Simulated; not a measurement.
# SiO2 (Cristobalite) (P4_12_12): band structure with revPBE

Aim: the band structure of SiO2 (Cristobalite) with revPBE.

Everything below comes from runs of the program. Logs are shortened: lines on timing, memory, paths and dates and some standing lists are left out, and cuts for length are marked.

## (1) The structure

Symmetry: P4_12_12, No. 92, tetragonal system. Conventional cell: a = 4.982 Å, b = 4.982 Å, c = 6.963 Å, α = 90.00°, β = 90.00°, γ = 90.00°. Around Si (site symmetry 2) lie 4 O at 1.60 to 1.61 Å. O (site symmetry 1) is surrounded by 2 Si at 1.60 to 1.61 Å.

## (2) Band structure, revPBE

The input, input.yaml:

```yaml
crystal:
  lattice:
    - [4.982, 0.0, 0.0]
    - [0.0, 4.982, 0.0]
    - [0.0, 0.0, 6.963]
  atoms:
    - { symbol: Si, position: [0.79897, 0.20103, 0.75] }
    - { symbol: Si, position: [0.70103, 0.70103, 0.5] }
    - { symbol: Si, position: [0.20103, 0.79897, 0.25] }
    - { symbol: Si, position: [0.29897, 0.29897, 0.0] }
    - { symbol: O, position: [0.10347, 0.23989, 0.82187] }
    - { symbol: O, position: [0.26011, 0.60347, 0.07187] }
    - { symbol: O, position: [0.89653, 0.76011, 0.32187] }
    - { symbol: O, position: [0.73989, 0.39653, 0.57187] }
    - { symbol: O, position: [0.60347, 0.26011, 0.92813] }
    - { symbol: O, position: [0.76011, 0.89653, 0.67813] }
    - { symbol: O, position: [0.39653, 0.73989, 0.42813] }
    - { symbol: O, position: [0.23989, 0.10347, 0.17813] }
hamiltonian:
  xc: revpbe
  pseudopotentials: { kind: paw }
kpoints:
  mp_grid: { grid: [6, 6, 4] }
  band_path:
    path:
      - [[0.0, 0.0, 0.0], [0.0, 0.5, 0.0], [0.5, 0.5, 0.0], [0.0, 0.0, 0.0], [0.0, 0.0, 0.5], [0.0, 0.5, 0.5], [0.5, 0.5, 0.5], [0.0, 0.0, 0.5]]
      - [[0.0, 0.5, 0.0], [0.0, 0.5, 0.5]]
      - [[0.5, 0.5, 0.0], [0.5, 0.5, 0.5]]
    npoints: 10
scf:
  occupations: { method: fermi_dirac, width: 0.05 }
  n_extra_bands: 30
output:
  forces: true
  stress: true
  eigenvalues: true
  fatbands: false
```

Potentials or basis: built-in PAW.

The run is started by

```bash
$ dft run input.yaml --threads 4 --pin off --max-ram 11264MiB --backend cpu --events-out ev --progress --plain --runs-dir out
```

Log:

```text
Warning: RAYON_NUM_THREADS=4 ignored (pool sized by the plan → 4); use --threads N
scf.n_extra_bands = 30 over 32 filled bands (N_el = 64.0): the run solves 62 bands
Engine: dft, aarch64-unknown-linux-gnu
Pseudopotentials: kind: paw
Pseudopotential: Si, paw, valence charge 4, recommended cutoff 420 eV (normal), Si.paw
Pseudopotential: O, paw, valence charge 6, recommended cutoff 420 eV (normal), O.paw
Functional definition: revPBE
  parameter kappa = 1.245
  parameter beta = 0.06672455060314922
  exchange = pbe_x(kappa = kappa, mu = beta*pi^2/3)
  correlation = pbe_c(beta = beta)
Crystal: 12 atoms, lattice volume = 172.824 Å³
Basis set: ecut = 420 eV, 3387 PW (Γ), exchange–correlation on 72×72×96 points (8 copies of the dense FFT grid, shifted against one another)
Bands: 62, of which v1, the nominal top of the filled ones, is band 32 counted from 1 (31 counted from 0)
Symmetry: 8 space group operations
Space group: P41212 (ITA 92), of the structure as read, at distance tolerance 5.6e-5 Å
k-points: 30 of 144 (time reversal used)
Non-local potential: Si, projectors of the file, l = 0: 2, l = 1: 2, l = 2: 2
Non-local potential: O, projectors of the file, l = 0: 2, l = 1: 2, l = 2: 1
PAW form: soft (Blöchl's): semilocal exchange-correlation on the pseudo side does not see the compensation charge
PAW frozen core: Si, regenerated for the run's functional, and the local potential with it (the file was generated under x = pbe(κ = 0.804, μ = 0.2195149727645171), c = pbe(β = 0.06672455060314922))
PAW frozen core: O, regenerated for the run's functional, and the local potential with it (the file was generated under x = pbe(κ = 0.804, μ = 0.2195149727645171), c = pbe(β = 0.06672455060314922))
PAW one-centre angular grid: Si, 110 points (default); XC on 64 Gauss nodes
PAW one-centre angular grid: O, 110 points (default); XC on 64 Gauss nodes
Initial density: superposition of atomic densities (neutral atoms: chi_scale 0, normalization atom), corrected by the library's trained network
Initial wavefunctions: pseudopotential atomic-orbital guess
Functional: x = revpbe(κ = 1.245, μ = 0.2195149727645171), c = pbe(β = 0.06672455060314922)
SCF iter   1: F=—  HF=-7115.306546 eV  |F-HF|=—  |Δ(HF+E_count)|=         —  Δρ=2.58e-3  dr2=9.92e-3  ethr=1.77e-3  ⟨swp⟩=6.1  Hψ=9401  notcnv=0  defer=422
preconditioner: auto → Resta (q_TF=auto, 2.312 Å⁻¹)  ε∞=2.3  [insulator: Δε(μ)=6.010 eV  Ē_g=19.945 eV  σ=0.050 eV  W_gap=1.00  n_scr=36 (ndim 8)  ℏωp=22.6 eV  f_vac=0.232  D(μ)=0.00/eV (n_scr^D=0)  ε∞_Penn≈2.3]
SCF iter   2: F=—  HF=-7115.309807 eV  |F-HF|=—  |Δ(HF+E_count)|=   3.26e-3  Δρ=1.34e-3  dr2=1.41e-3  ethr=1.55e-5  ⟨swp⟩=2.4  Hψ=3074  notcnv=0  defer=650
SCF iter   3: F=—  HF=-7115.311032 eV  |F-HF|=—  |Δ(HF+E_count)|=   1.22e-3  Δρ=4.59e-4  dr2=3.37e-4  ethr=2.21e-6  ⟨swp⟩=2.0  Hψ=1791  notcnv=0  defer=650
SCF iter   4: F=—  HF=-7115.311230 eV  |F-HF|=—  |Δ(HF+E_count)|=   1.98e-4  Δρ=7.11e-5  dr2=7.91e-6  ethr=5.26e-7  ⟨swp⟩=2.0  Hψ=1775  notcnv=0  defer=650
SCF iter   5: F=—  HF=-7115.311888 eV  |F-HF|=—  |Δ(HF+E_count)|=   6.59e-4  Δρ=1.74e-5  dr2=4.56e-7  ethr=1.24e-8  ⟨swp⟩=2.0  Hψ=2103  notcnv=0  defer=650
SCF iter   6: F=-7115.311889 eV  HF=-7115.311889 eV  |F-HF|=2.90e-8  |Δ(HF+E_count)|=   6.74e-7  Δρ=4.08e-6  dr2=1.27e-8  ethr=1.56e-10  ⟨swp⟩=14.8  Hψ=12280  notcnv=0
SCF 1 converged in 6 iterations: F = -7115.311889 eV  dr2 = 1.27e-8
NSCF: frozen V_eff on 93 k-points
SCF converged after 6 iterations
Free energy (F): -7115.311889 eV
Harris-Foulkes:  -7115.311889 eV  (|F-HF|=2.90e-8)
Internal energy: -7115.311889 eV  (E = F + TS)
E sigma→0 (E₀):  -7115.311889 eV
Fermi energy:    4.494925 eV
--- Per-component energies (eV) ---
  E_band       = -350.860799
  E_kinetic    = 1618.438703
  E_local      = -4548.427094  (includes V_loc(G=0)·N_el)
  E_nonlocal   = 475.294311
  E_hartree    = 1679.342906
  E_xc         = -821.835436
  E_vxc        = -951.715426  (∫ρ·V_xc dr)
  E_paw        = -3342.116964  (= ΣΔE_a)
  E_vpaw       = -303.157449  (= ΣTr[D̂ρ^β])
  E_aug_tail   = 0.020747  (compensation charges beyond the density's cutoff)
  E_ewald      = -2175.829413
  E_core_change = -0.199650  (= ΣΔE_core)
  E_smearing   = -0.000000  (= −TS)
  E_closure    = 0.000000  (closes the sum)
  Σ components = -7115.311889   (vs F -7115.311889, Δ=0.00e0)
--- Forces (eV/Å), atoms counted from 1 ---
  atom   1  Si     0.09685299    -0.09685299    -0.00000000
  atom   2  Si    -0.09685299    -0.09685299     0.00000000
  atom   3  Si    -0.09685299     0.09685299     0.00000000
  atom   4  Si     0.09685299     0.09685299     0.00000000
  atom   5  O      0.15037807    -0.08967022    -0.47686486
  atom   6  O      0.08967022     0.15037807    -0.47686486
  atom   7  O     -0.15037807     0.08967022    -0.47686486
  atom   8  O     -0.08967022    -0.15037807    -0.47686486
  atom   9  O      0.15037807     0.08967022     0.47686486
  atom  10  O      0.08967022    -0.15037807     0.47686486
  atom  11  O     -0.15037807    -0.08967022     0.47686486
  atom  12  O     -0.08967022     0.15037807     0.47686486
  max |Σ_I F_I| component: 5.55e-17 eV/Å
--- Stress (GPa, compression-positive) ---
        8.278817       0.000000      -0.000000
        0.000000       8.278817      -0.000000
       -0.000000      -0.000000       8.923355
  P = ⅓ Tr σ = 8.4937 GPa (84.937 kbar)
--- Band table (eV; the first three rows and the last of 30) ---
  k-point 0: bands = ["-18.0719", "-17.1728", "-17.1728", "-16.0095", "-15.9580", "-15.9544", "-15.9421", "-15.9421", "-8.0471", "-5.9318", "-5.9318", "-4.3301", "-4.2083", "-4.2083", "-3.7188", "-3.5529", "-1.4957", "-1.4693", "-1.4693", "-0.9192", "-0.8421", "-0.5679", "-0.3496", "-0.3049", "-0.3049", "0.1580", "0.1580", "0.2710", "0.8092", "1.1920", "1.1920", "1.4642", "7.4509", "10.5041", "10.5041", "10.9180", "10.9180", "11.3345", "11.6049", "12.8345", "12.8697", "12.8697", "13.0706", "13.1299", "13.5138", "13.9835", "13.9835", "14.4159", "14.4159", "14.8080", "15.2761", "15.5743", "16.2405", "16.2405", "16.3483", "17.3510", "17.6117", "18.0484", "18.5716", "18.7616", "18.7616", "19.3080"]
  k-point 1: bands = ["-18.0091", "-17.5378", "-16.7720", "-16.1142", "-15.9562", "-15.9520", "-15.9459", "-15.9425", "-7.8707", "-6.6953", "-5.2309", "-4.4221", "-4.1804", "-4.1003", "-3.8214", "-3.6566", "-1.4454", "-1.4399", "-1.3452", "-0.8651", "-0.7725", "-0.5441", "-0.5017", "-0.3869", "-0.3439", "-0.2224", "0.3981", "0.6028", "0.8547", "1.0038", "1.1604", "1.3505", "7.7925", "9.7862", "10.6805", "11.0049", "11.3735", "11.3776", "11.4548", "12.5148", "12.6221", "12.8138", "13.0365", "13.1444", "13.6873", "13.8381", "14.1792", "14.4339", "14.5164", "14.8723", "15.1549", "15.5373", "15.8491", "16.8034", "16.8240", "17.0160", "17.9191", "18.0352", "18.3212", "18.6381", "18.8062", "19.2371"]
  k-point 2: bands = ["-17.8257", "-17.8257", "-16.3937", "-16.3937", "-15.9515", "-15.9515", "-15.9468", "-15.9468", "-7.3848", "-7.3848", "-4.7131", "-4.7131", "-4.0261", "-4.0261", "-3.8875", "-3.8875", "-1.3977", "-1.3977", "-1.0465", "-1.0465", "-0.6156", "-0.6156", "-0.4558", "-0.4558", "-0.4537", "-0.4537", "0.6820", "0.6820", "0.9557", "0.9557", "1.0734", "1.0734", "8.6773", "8.6773", "11.1129", "11.1129", "11.2998", "11.2998", "12.0422", "12.0422", "12.2911", "12.2911", "13.2793", "13.2793", "13.7756", "13.7756", "14.0130", "14.0130", "15.1623", "15.1623", "15.4624", "15.4624", "15.9065", "15.9065", "17.2352", "17.2352", "18.1327", "18.1327", "18.1697", "18.1697", "19.2251", "19.2251"]
  k-point 29: bands = ["-17.1357", "-17.1357", "-17.1357", "-17.1357", "-16.0191", "-16.0191", "-16.0191", "-16.0191", "-5.9499", "-5.9499", "-5.9499", "-5.9499", "-3.6012", "-3.6012", "-3.6012", "-3.6012", "-1.5062", "-1.5062", "-1.5062", "-1.5062", "-0.7722", "-0.7722", "-0.7722", "-0.7722", "0.1174", "0.1174", "0.1174", "0.1174", "0.8314", "0.8314", "0.8314", "0.8314", "10.9565", "10.9565", "10.9565", "10.9565", "11.5467", "11.5467", "11.5467", "11.5467", "12.0807", "12.0807", "12.0807", "12.0807", "14.6083", "14.6083", "14.6083", "14.6083", "14.8664", "14.8664", "14.8664", "14.8664", "16.6579", "16.6579", "16.6579", "16.6579", "18.1947", "18.1947", "18.1947", "18.1947", "19.7561", "19.7561"]
```

It took 27 s on 4 threads of Arm Neoverse V2, shared host; peak memory 0.82 GiB.

What came out:

```
Free energy             : -7115.3119 eV
Pressure                : 8.5 GPa
Largest force           : 0.508 eV/Å
Band gap on the k mesh  : 5.99 eV, direct
Band gap along the path : 5.99 eV, direct
```

Forces in eV/Å, atoms in the order of the input:
```
Si   0.097 -0.097  0.000
Si  -0.097 -0.097  0.000
Si  -0.097  0.097  0.000
Si   0.097  0.097  0.000
O    0.150 -0.090 -0.477
O    0.090  0.150 -0.477
O   -0.150  0.090 -0.477
O   -0.090 -0.150 -0.477
O    0.150  0.090  0.477
O    0.090 -0.150  0.477
O   -0.150 -0.090  0.477
O   -0.090  0.150  0.477
```

Stress tensor (GPa, compression positive):
```
8.28 0.00 0.00
0.00 8.28 0.00
0.00 0.00 8.92
```

Levels at the corners of the path, in eV from the valence-band top:
| point | band 28 | band 29 | band 30 | band 31 | band 32 | band 33 | band 34 | band 35 | band 36 | band 37 |
| --- | --- | --- | --- | --- | --- | --- | --- | --- | --- | --- |
| Γ | -1.19 | -0.65 | -0.27 | -0.27 | 0.00 | 5.99 | 9.04 | 9.04 | 9.45 | 9.45 |
| X | -1.02 | -0.64 | -0.64 | -0.47 | -0.47 | 8.01 | 8.01 | 9.52 | 9.52 | 10.02 |
| M | -1.33 | -0.60 | -0.60 | -0.55 | -0.55 | 8.98 | 8.98 | 9.09 | 9.09 | 10.11 |
| Γ | -1.19 | -0.65 | -0.27 | -0.27 | 0.00 | 5.99 | 9.04 | 9.04 | 9.45 | 9.45 |
| Z | -0.78 | -0.51 | -0.51 | -0.39 | -0.39 | 7.21 | 7.21 | 9.65 | 9.65 | 9.84 |
| R | -0.98 | -0.93 | -0.93 | -0.17 | -0.17 | 8.29 | 8.29 | 9.25 | 9.25 | 9.56 |
| A | -1.35 | -0.63 | -0.63 | -0.63 | -0.63 | 9.49 | 9.49 | 9.49 | 9.49 | 10.08 |
| Z | -0.78 | -0.51 | -0.51 | -0.39 | -0.39 | 7.21 | 7.21 | 9.65 | 9.65 | 9.84 |
| X | -1.02 | -0.64 | -0.64 | -0.47 | -0.47 | 8.01 | 8.01 | 9.52 | 9.52 | 10.02 |
| R | -0.98 | -0.93 | -0.93 | -0.17 | -0.17 | 8.29 | 8.29 | 9.25 | 9.25 | 9.56 |
| M | -1.33 | -0.60 | -0.60 | -0.55 | -0.55 | 8.98 | 8.98 | 9.09 | 9.09 | 10.11 |
| A | -1.35 | -0.63 | -0.63 | -0.63 | -0.63 | 9.49 | 9.49 | 9.49 | 9.49 | 10.08 |

Caveat: the pressure holds a Pulay correction of +0.5 GPa for the finite cutoff; the cell was measured hot, at 340 K; the PAW data sets come from PBE, with cores solved anew for the run's functional, which leaves a small shift of forces and pressure.
